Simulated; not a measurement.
NbC: from pressures at one cell to lattice constants

```
Nb C
1.0
     0.00000    2.20000    2.20000
     2.20000    0.00000    2.20000
     2.20000    2.20000    0.00000
Nb C
1 1
Direct
  0.00000 0.00000 0.00000
  0.50000 0.50000 0.50000
```

The geometry is COD entry 1011323, unchecked; take it as a test cell. It is an old determination, and later ones may differ.

Spin polarisation is left out, and whether a magnetic state lies lower isn't shown here.

All-electron LAPW, scalar-relativistic.

The runs use a Γ-centred 14×14×14 k mesh, Fermi–Dirac smearing of 0.05 eV, basis error target 1 meV/atom, no spin polarisation.

With PBE, a Birch–Murnaghan fit over five volumes gives V0 = 11.28 Å³/atom, B0 = 300.6 GPa and B0′ = 4.16. At the listed cell (10.65 Å³/atom) the functionals give these pressures:

```
functional  P (GPa)
       PBE    19.44
       LDA     6.36
    PBEsol    11.58
    r²SCAN    19.27
```

Q: Taking the stiffness at this cell, B = B0 + B0′P = 381.5 GPa, to hold for all functionals, estimate each one's zero-pressure volume for this shape.

A: Murnaghan's form from the cell, V0 = V (1 − B0′P/B)^(−1/B0′), gives LDA 10.83, PBEsol 11.00, r²SCAN 11.27 Å³/atom, against 11.28 for PBE; in length, LDA -1.3 %, PBEsol -0.8 %, r²SCAN 0.0 % from PBE. Each functional's own stiffness differs, by 20 to 30 % at times, and the shifts of volume are uncertain by as much.

Time and hardware: 8 timed runs behind this (inputs of 2 atoms) took 20 to 29 s of wall time each (median 23 s), on one thread of Arm Neoverse V1 (where recorded). Launch command of the longest: `dft run input.yaml --threads 1 --pin off --max-ram 2048MiB --backend cpu --events-out ev --progress --plain --runs-dir out`. Some hosts were shared, and the program was a development build.
